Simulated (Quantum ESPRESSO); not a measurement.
This Quantum ESPRESSO 7.5 run on LaSe needs a look.

Contents of pw.in:

```
&CONTROL
  calculation = 'scf'
  prefix = 'pwscf'
  outdir = './tmp'
  pseudo_dir = './pseudo'
  tprnfor = .true.
  tstress = .true.
  disk_io = 'low'
/
&SYSTEM
  ibrav = 0
  nat = 2
  ntyp = 2
  ecutwfc = 70
  nbnd = 15
  occupations = 'smearing'
  smearing = 'mp'
  degauss = 0.00999582
/
&ELECTRONS
  conv_thr = 4d-10
  electron_maxstep = 50
  mixing_beta = 0.002
  mixing_ndim = 1
/
ATOMIC_SPECIES
La   138.9055 La_ONCV_PBE-1.2.upf
Se    78.9710 Se_ONCV_PBE-1.2.upf
CELL_PARAMETERS angstrom
   0.0000000000    3.0300000000    3.0300000000
   3.0300000000    0.0000000000    3.0300000000
   3.0300000000    3.0300000000    0.0000000000
ATOMIC_POSITIONS crystal
La     0.0000000000    0.0000000000    0.0000000000
Se     0.5000000000    0.5000000000    0.5000000000
K_POINTS automatic
5 5 5 0 0 0
```

Potentials or basis: SG15 PBE 1.2.

Command:

```bash
$ OMP_NUM_THREADS=1 pw.x -in pw.in > pw.out
```

pw.out:

```text
This program is part of the open-source Quantum ESPRESSO suite
     for quantum simulation of materials; please cite
         "P. Giannozzi et al., J. Phys.:Condens. Matter 21 395502 (2009);
         "P. Giannozzi et al., J. Phys.:Condens. Matter 29 465901 (2017);
         "P. Giannozzi et al., J. Chem. Phys. 152 154105 (2020);
     in publications or presentations arising from this work. More details at

     Message from routine setup:
     using ibrav=0 with symmetry is DISCOURAGED, use correct ibrav instead

     G-vector sticks info
     --------------------
     sticks:   dense  smooth     PW     G-vecs:    dense   smooth      PW
     Sum        1261    1261    367                29627    29627    4645

     Using Slab Decomposition

     bravais-lattice index     =            0
     lattice parameter (alat)  =       8.0976  a.u.
     unit-cell volume          =     375.4521 (a.u.)^3
     number of atoms/cell      =            2
[... 66 lines left out ...]
        k(    3) = (   0.2828427   0.2828427  -0.2828427), wk =   0.1280000
        k(    4) = (   0.2828427  -0.0000000   0.0000000), wk =   0.0960000
        k(    5) = (   0.4242641   0.1414214  -0.1414214), wk =   0.3840000
        k(    6) = (  -0.1414214  -0.4242641   0.4242641), wk =   0.3840000
        k(    7) = (   0.0000000  -0.2828427   0.2828427), wk =   0.1920000
        k(    8) = (   0.5656854  -0.0000000   0.0000000), wk =   0.0960000
        k(    9) = (   0.0000000  -0.5656854   0.5656854), wk =   0.1920000
        k(   10) = (  -0.1414214  -0.4242641   0.7071068), wk =   0.3840000

     Dense  grid:    29627 G-vectors     FFT dimensions: (  45,  45,  45)

     Initial potential from superposition of free atoms

     starting charge      16.6814, renormalised to      17.0000
     Starting wfcs are random

     Self-consistent Calculation

     iteration #  1     ecut=    70.00 Ry     beta= 0.00
     Davidson diagonalization with overlap
     ethr =  1.00E-02,  avg # of iterations = 11.9

     Threshold (ethr) on eigenvalues was too large:
     Diagonalizing with lowered threshold

     Davidson diagonalization with overlap
     ethr =  7.35E-04,  avg # of iterations =  4.4

     total energy              =     -83.13558186 Ry
     estimated scf accuracy    <       0.11716241 Ry
[... 348 lines left out ...]
     total energy              =     -83.10815752 Ry
     estimated scf accuracy    <       0.00045919 Ry

     End of self-consistent calculation

     convergence NOT achieved after  50 iterations: stopping

=------------------------------------------------------------------------------=
   JOB DONE.
=------------------------------------------------------------------------------=
```

Question: How did it end, and where is the flaw?

Answer: The calculation stopped without meeting its thresholds. The input holds a flaw that was put in on purpose: mixing far too weak (mixing_beta = 0.002; mixing_ndim = 1).

The Quantum ESPRESSO run behind this (2 atoms in its input) lasted 52 s of wall time on one thread of Arm Neoverse V1. The host was shared with other jobs.
